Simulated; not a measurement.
**ZnGeP2: from a migration barrier to a jump rate**

The calculation used DFT PBE, scalar-relativistic, plane waves, PAW. The runs took a 420 eV cutoff, a Γ-centred 4×4×4 mesh and Gaussian smearing (0.05 eV). No spin polarisation.

In a supercell of 16 sites an atom of P jumps into a neighbouring P vacancy, a = 3.85 Å from site to site in the perfect crystal, with a cell charge of +3 (uniform background, no finite-size correction). A nudged elastic band with 1 inner image puts the highest image 1.444 eV above the start and 1.444 eV above the end. No image climbed, so the top of the path can lie higher. Take it as the barrier; the order of the saddle wasn't checked, and the cell is small.

**Question.** With an assumed attempt frequency of 10¹³ s⁻¹, how often does the jump happen, and how fast does the vacancy diffuse?

**Answer.** Transition-state theory gives Γ = ν exp(−E/k_BT), and one such jump direction contributes Γa²/6 to the vacancy's diffusion coefficient averaged over directions:

```csv
T (K),E/k_BT,Γ (1/s),Γa²/6 (cm²/s)
300,55.8,5.6 × 10^-12,1.4 × 10^-27
600,27.9,7.5 × 10^0,1.8 × 10^-15
1000,16.8,5.3 × 10^5,1.3 × 10^-10
1500,11.2,1.4 × 10^8,3.5 × 10^-8
```

The rate reaches one jump a second at T = E/(k_B ln 10¹³) = 560 K. The number of equivalent jumps multiplies D if they link up through the crystal; a hop between two sites alone gives no long-range diffusion, which then waits on a higher barrier. In either case the atoms' own diffusion carries the vacancy concentration and a correlation factor besides. Rows above the melting point are formal, and so are rows where E/k_BT falls under about 3, since the theory needs rare jumps.

**Question.** How much does an error of 0.1 eV in the barrier matter?

**Answer.** It multiplies the rate by exp(0.1 eV/k_BT): 48 at 300 K and 3.2 at 1000 K, more than the usual doubt about ν at low temperature.

Cost: 1 run of about 21 core-minutes, on Arm Neoverse V2 (shared hosts).